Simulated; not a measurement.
# ZrO2: In on a Zr site

What does In on a Zr site do to the electrons of ZrO2? The defect is relaxed in a supercell and its densities are compared with the perfect crystal's.

Method: DFT PBE, scalar-relativistic, plane waves, PAW.

## Step 1: The structure to begin with

Symmetry: P2_1/c, No. 14, monoclinic system. The conventional cell has a = 5.149 Å, b = 5.202 Å, c = 5.323 Å, α = 90.00°, β = 99.16°, γ = 90.00°. Around Zr (site symmetry 1) lie 7 O at 2.05 to 2.27 Å. O (site symmetry 1) has 4 Zr at 2.15 to 2.27 Å as nearest neighbours. O (site symmetry 1) is surrounded by 3 Zr at 2.05 to 2.16 Å.

As a file:

```
CELL_PARAMETERS angstrom
4.30094 -5.20230 5.25516
-4.30094 -5.20230 -5.25516
5.99646 5.20230 -5.25516
ATOMIC_POSITIONS crystal
Zr 0.11825 0.87565 0.03360
Zr 0.11825 0.37565 0.53360
Zr 0.61825 0.37565 0.03360
Zr 0.61825 0.87565 0.53360
Zr 0.59205 0.58465 0.71640
Zr 0.59205 0.08465 0.21640
Zr 0.09205 0.08465 0.71640
Zr 0.09205 0.58465 0.21640
Zr 0.38175 0.12435 0.46640
Zr 0.38175 0.62435 0.96640
Zr 0.88175 0.62435 0.46640
Zr 0.88175 0.12435 0.96640
Zr 0.90795 0.41535 0.78360
Zr 0.90795 0.91535 0.28360
Zr 0.40795 0.91535 0.78360
Zr 0.40795 0.41535 0.28360
O 0.34655 0.88245 0.98490
O 0.34655 0.38245 0.48490
O 0.84655 0.38245 0.98490
O 0.84655 0.88245 0.48490
O 0.14755 0.86165 0.26510
O 0.14755 0.36165 0.76510
O 0.64755 0.36165 0.26510
O 0.64755 0.86165 0.76510
O 0.15345 0.11755 0.51510
O 0.15345 0.61755 0.01510
O 0.65345 0.61755 0.51510
O 0.65345 0.11755 0.01510
O 0.35245 0.13835 0.23490
O 0.35245 0.63835 0.73490
O 0.85245 0.63835 0.23490
O 0.85245 0.13835 0.73490
O 0.86895 0.66110 0.86155
O 0.86895 0.16110 0.36155
O 0.36895 0.16110 0.86155
O 0.36895 0.66110 0.36155
O 0.54955 0.50740 0.88845
O 0.54955 0.00740 0.38845
O 0.04955 0.00740 0.88845
O 0.04955 0.50740 0.38845
O 0.63105 0.33890 0.63845
O 0.63105 0.83890 0.13845
O 0.13105 0.83890 0.63845
O 0.13105 0.33890 0.13845
O 0.95045 0.49260 0.61155
O 0.95045 0.99260 0.11155
O 0.45045 0.99260 0.61155
O 0.45045 0.49260 0.11155
```

The runs take a perfect supercell of 48 atoms; the defect goes to fractional position (0.118, 0.876, 0.034).

## Step 2: The perfect supercell

Input file input.yaml:

```yaml
crystal:
  lattice:
    - [4.300938, -5.2023, 5.255159]
    - [-4.300938, -5.2023, -5.255159]
    - [5.996462, 5.2023, -5.255159]
  atoms:
    - { symbol: Zr, position: [0.11825, 0.87565, 0.0336] }
    - { symbol: Zr, position: [0.11825, 0.37565, 0.5336] }
    - { symbol: Zr, position: [0.61825, 0.37565, 0.0336] }
    - { symbol: Zr, position: [0.61825, 0.87565, 0.5336] }
    - { symbol: Zr, position: [0.59205, 0.58465, 0.7164] }
    - { symbol: Zr, position: [0.59205, 0.08465, 0.2164] }
    - { symbol: Zr, position: [0.09205, 0.08465, 0.7164] }
    - { symbol: Zr, position: [0.09205, 0.58465, 0.2164] }
    - { symbol: Zr, position: [0.38175, 0.12435, 0.4664] }
    - { symbol: Zr, position: [0.38175, 0.62435, 0.9664] }
    - { symbol: Zr, position: [0.88175, 0.62435, 0.4664] }
    - { symbol: Zr, position: [0.88175, 0.12435, 0.9664] }
    - { symbol: Zr, position: [0.90795, 0.41535, 0.7836] }
    - { symbol: Zr, position: [0.90795, 0.91535, 0.2836] }
    - { symbol: Zr, position: [0.40795, 0.91535, 0.7836] }
    - { symbol: Zr, position: [0.40795, 0.41535, 0.2836] }
    - { symbol: O, position: [0.34655, 0.88245, 0.9849] }
    - { symbol: O, position: [0.34655, 0.38245, 0.4849] }
    - { symbol: O, position: [0.84655, 0.38245, 0.9849] }
    - { symbol: O, position: [0.84655, 0.88245, 0.4849] }
    - { symbol: O, position: [0.14755, 0.86165, 0.2651] }
    - { symbol: O, position: [0.14755, 0.36165, 0.7651] }
    - { symbol: O, position: [0.64755, 0.36165, 0.2651] }
    - { symbol: O, position: [0.64755, 0.86165, 0.7651] }
    - { symbol: O, position: [0.15345, 0.11755, 0.5151] }
    - { symbol: O, position: [0.15345, 0.61755, 0.0151] }
    - { symbol: O, position: [0.65345, 0.61755, 0.5151] }
    - { symbol: O, position: [0.65345, 0.11755, 0.0151] }
    - { symbol: O, position: [0.35245, 0.13835, 0.2349] }
    - { symbol: O, position: [0.35245, 0.63835, 0.7349] }
    - { symbol: O, position: [0.85245, 0.63835, 0.2349] }
    - { symbol: O, position: [0.85245, 0.13835, 0.7349] }
    - { symbol: O, position: [0.86895, 0.6611, 0.86155] }
    - { symbol: O, position: [0.86895, 0.1611, 0.36155] }
    - { symbol: O, position: [0.36895, 0.1611, 0.86155] }
    - { symbol: O, position: [0.36895, 0.6611, 0.36155] }
    - { symbol: O, position: [0.54955, 0.5074, 0.88845] }
    - { symbol: O, position: [0.54955, 0.0074, 0.38845] }
    - { symbol: O, position: [0.04955, 0.0074, 0.88845] }
    - { symbol: O, position: [0.04955, 0.5074, 0.38845] }
    - { symbol: O, position: [0.63105, 0.3389, 0.63845] }
    - { symbol: O, position: [0.63105, 0.8389, 0.13845] }
    - { symbol: O, position: [0.13105, 0.8389, 0.63845] }
    - { symbol: O, position: [0.13105, 0.3389, 0.13845] }
    - { symbol: O, position: [0.95045, 0.4926, 0.61155] }
    - { symbol: O, position: [0.95045, 0.9926, 0.11155] }
    - { symbol: O, position: [0.45045, 0.9926, 0.61155] }
    - { symbol: O, position: [0.45045, 0.4926, 0.11155] }
basis:
  ecutwfc: 420
  fft_grid_basis: typed
kpoints:
  mp_grid: { grid: [2, 2, 2] }
hamiltonian:
  xc: pbe
  pseudopotentials: { kind: paw }
scf:
  occupations: { method: gaussian, width: 0.05 }
output:
  forces: true
  stress: false
  eigenvalues: true
  bader: false
  write_density: true
  volumetric_format: npy
```

On the command line:

```sh
dft run input.yaml --threads 4 --pin off --max-ram 10240MiB --backend cpu --events-out ev --progress --plain --runs-dir out
```

The program printed (excerpt; [...] marks lines left out):

```text
Warning: RAYON_NUM_THREADS=4 ignored (pool sized by the plan → 4); use --threads N
[...]
Pseudopotentials: kind: paw
Pseudopotential: Zr, paw, valence charge 12, recommended cutoff 420 eV (normal), Zr.paw
Pseudopotential: O, paw, valence charge 6, recommended cutoff 420 eV (normal), O.paw
Functional definition: PBE
[...]
Crystal: 48 atoms, lattice volume = 563.039 Å³
Basis set: ecut = 420 eV, 11017 PW (Γ), exchange–correlation on 120×120×128 points (8 copies of the dense FFT grid, shifted against one another)
Bands: 240, of which v1, the nominal top of the filled ones, is band 192 counted from 1 (191 counted from 0)
Symmetry: 16 space group operations
Space group: P21/c (ITA 14), of the structure as read, at distance tolerance 8.3e-5 Å
[...]
SCF iter   7: F=-85184.302864 eV  HF=-85184.302864 eV  |F-HF|=1.13e-7  |Δ(HF+E_count)|=   5.53e-7  Δρ=4.09e-6  dr2=9.61e-8  ethr=2.60e-11  ⟨swp⟩=8.3  Hψ=5383  notcnv=0
[...]
SCF converged after 7 iterations
Free energy (F): -85184.302864 eV
[...]
E sigma→0 (E₀):  -85184.302864 eV
Fermi energy:    12.361803 eV
[...]
--- Forces (eV/Å), atoms counted from 1 ---
  atom   1  Zr     0.00208790     0.11191239     0.08308068
  atom   2  Zr     0.00208790     0.11191239     0.08308068
  atom   3  Zr     0.00208790     0.11191239     0.08308068
  atom   4  Zr     0.00208790     0.11191239     0.08308068
  atom   5  Zr    -0.00208790     0.11191239    -0.08308068
  atom   6  Zr    -0.00208790     0.11191239    -0.08308068
  atom   7  Zr    -0.00208790     0.11191239    -0.08308068
  atom   8  Zr    -0.00208790     0.11191239    -0.08308068
[...]
--- Band table (eV; the first three rows and the last of 6) ---
[...]
```

Wall time 6.9 s (4 threads of AMD EPYC 9R45 (Zen 5), shared host); peak memory 3.1 GiB.

(Continued in part 2 of 4.)
